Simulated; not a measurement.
# CdSe: a relaxation

Wanted: a converged relaxation for CdSe, and a check of what comes out. The structure is shown as the input types it.

Computed with an electronic-structure code (DFT, PBEsol, PAW with the program's default frozen-core files, scalar-relativistic; relaxation of cell and atoms, unless a step's input says otherwise).

1 further run of the same task is left out (it didn't finish).

**1. The starting structure**

The structure is cubic, space group F-43m (No. 216). The conventional cell has a = 6.141 Å, b = 6.141 Å, c = 6.141 Å, α = 90.00°, β = 90.00°, γ = 90.00°. Cd (site symmetry -43m) is surrounded by 4 Se at 2.66 Å. Se (site symmetry -43m) is surrounded by 4 Cd at 2.66 Å.

As a file:

```cif
data_structure
_symmetry_space_group_name_H-M 'F-43m'
_symmetry_Int_Tables_number 216
_cell_length_a 6.1405
_cell_length_b 6.1405
_cell_length_c 6.1405
_cell_angle_alpha 90.000
_cell_angle_beta 90.000
_cell_angle_gamma 90.000
_cell_volume 231.54
loop_
_atom_site_label
_atom_site_type_symbol
_atom_site_symmetry_multiplicity
_atom_site_Wyckoff_symbol
_atom_site_fract_x
_atom_site_fract_y
_atom_site_fract_z
_atom_site_occupancy
Cd1 Cd 4 a 0.00000 0.00000 0.00000 1
Se1 Se 4 c 0.25000 0.25000 0.25000 1
```

**2. Running it**

File input.yaml:

```yaml
crystal:
  lattice:
    - [0.0, 3.0702711986, 3.0702711986]
    - [3.0702711986, 0.0, 3.0702711986]
    - [3.0702711986, 3.0702711986, 0.0]
  atoms:
    - { symbol: Cd, position: [0.0, 0.0, 0.0] }
    - { symbol: Se, position: [0.75, 0.75, 0.75] }
kpoints:
  mp_grid: { grid: [6, 6, 6], kspacing: 0.3 }
scf:
  occupations: { method: fixed }
  max_iter: 80
hamiltonian:
  xc: pbesol
  pseudopotentials: { kind: paw }
relax:
  f_tol: 0.002
  max_steps: 80
  cell: {}
output:
  forces: true
  stress: true
```

Command:

```bash
> dft run input.yaml --threads 1 --pin off --max-ram 3072MiB --backend cpu --events-out ev --progress --plain --runs-dir out
```

The log of the run:

```text
Error: invalid value for `kpoints.mp_grid.kspacing`: mutually exclusive with `grid` — set one or the other
```

It took 0.17 s on 1 thread of Arm Neoverse V1, shared host; peak memory 0.08 GiB.

**3. Reading the log**

The program refused the input before any cycle. It says: «invalid value for `kpoints.mp_grid.kspacing`: mutually exclusive with `grid` — set one or the other»

Look at the input: kpoints.mp_grid.grid is [6, 6, 6]; kpoints.mp_grid.kspacing is 0.3. No mesh follows from the k-point block as it stands.

Remedy: delete kpoints.mp_grid.kspacing and set kpoints.mp_grid.grid to [10, 10, 10].

**4. Again, with the input mended**

Besides the cure, the input differs in scf.occupations, scf.max_iter.

Changes to input.yaml since step 2:

```diff
@@ -9,6 +9,5 @@
 kpoints:
-  mp_grid: { grid: [6, 6, 6], kspacing: 0.3 }
+  mp_grid: { grid: [10, 10, 10] }
 scf:
-  occupations: { method: fixed }
-  max_iter: 80
+  occupations: { method: fermi_dirac, width: 0.08 }
 hamiltonian:
```

Command:

```bash
> dft run input.yaml --threads 1 --pin off --max-ram 3072MiB --backend cpu --events-out ev --progress --plain --runs-dir out
```

The main lines of its log:

```text
[...]
Basis set: ecut = 420 eV, 1139 PW (Γ), exchange–correlation on 60×60×60 points (8 copies of the dense FFT grid, shifted against one another)
[...]
k-points: 47 of 1000 (time reversal used)
[...]
SCF iter   1: F=—  HF=-13609.406271 eV  |F-HF|=—  |Δ(HF+E_count)|=         —  Δρ=4.38e-3  dr2=1.40e-2  ethr=1.77e-3  ⟨swp⟩=5.6  Hψ=4399  notcnv=0
preconditioner: auto → none  [insulator: Δε(μ)=0.380 eV  Ē_g=11.888 eV  σ=0.080 eV  W_gap=0.69  n_scr=14 (ndim 8)  ℏωp=20.7 eV  f_vac=0.215  D(μ)=0.01/eV (n_scr^D=0)  ε∞_Penn≈4.0]
SCF iter   2: F=—  HF=-13609.402441 eV  |F-HF|=—  |Δ(HF+E_count)|=   3.83e-3  Δρ=1.07e-3  dr2=2.92e-4  ethr=3.89e-5  ⟨swp⟩=2.0  Hψ=2014  notcnv=0
[...]
relax step   1: F+E_penalty+E_count = -13609.40251447 eV  Δ(F+E_penalty+E_count) = +0.000e0 eV  max|allowed force component| = 9.483e-17 eV/Å  Δτ_max = 0.0000 Å  P = -1.403 GPa  Ω = 57.884 Å³  (6 SCF iters, dr2 threshold 1.00e-7 eV, accepted)
[...]
Basis set: ecut = 420 eV, 1067 PW (Γ), exchange–correlation on 60×60×60 points (8 copies of the dense FFT grid, shifted against one another)
[...]
relax step   2: F+E_penalty+E_count = -13609.40954644 eV  Δ(F+E_penalty+E_count) = -7.032e-3 eV  max|allowed force component| = 8.095e-18 eV/Å  Δτ_max = 0.0000 Å  P = +0.471 GPa  Ω = 55.740 Å³  energy of the carried Pulay correction = +3.345e-4 eV  (5 SCF iter
[...]
relax step   3: F+E_penalty+E_count = -13609.41018434 eV  Δ(F+E_penalty+E_count) = -6.379e-4 eV  max|allowed force component| = 5.031e-17 eV/Å  Δτ_max = 0.0000 Å  P = -0.025 GPa  Ω = 56.264 Å³  energy of the carried Pulay correction = +2.516e-4 eV  (4 SCF iter
[...]
SCF iter   5: F=—  HF=-13609.409929 eV  |F-HF|=—  |Δ(HF+E_count)|=  2.11e-10  Δρ=5.17e-7  dr2=4.26e-11  ethr=1.94e-12  ⟨swp⟩=2.6  Hψ=1638  notcnv=0
SCF iter   6: F=-13609.409929 eV  HF=-13609.409929 eV  |F-HF|=0.00e0  |Δ(HF+E_count)|=  8.73e-11  Δρ=5.92e-8  dr2=1.28e-12  ethr=1.00e-12  ⟨swp⟩=5.0  Hψ=4043  notcnv=0
[...]
relax step   4: F+E_penalty+E_count = -13609.40992892 eV  Δ(F+E_penalty+E_count) = +2.554e-4 eV  max|allowed force component| = 4.395e-17 eV/Å  Δτ_max = 0.0000 Å  P = -0.024 GPa  Ω = 56.264 Å³  stress off target by 2.39e-2 GPa  SCF on the basis re-selected at 
[...]
SCF converged after 6 iterations
Free energy (F): -13609.409929 eV
[...]
E sigma→0 (E₀):  -13609.409803 eV
[...]
Fermi energy:    7.692077 eV
[...]
  P = ⅓ Tr σ = -0.0239 GPa (-0.239 kbar)
--- Relaxed structure (3 steps of the walk, 3 accepted, 1 SCFs on fresh bases) ---
[...]
```

Wall time 17 s (1 thread of Arm Neoverse V1, shared host); peak memory 0.37 GiB.

**5. What came out**

| quantity | value |
| --- | --- |
| first try | refused |
| cause | ill-defined k-mesh |
| second try | converged |
| energy (zero set by the potentials) | -13609.4099 eV |
| pressure | -0.02 GPa |
| gap on the mesh | 0.48 eV |
| largest force | 0.000 eV/Å |

What this shows: The second try converges.
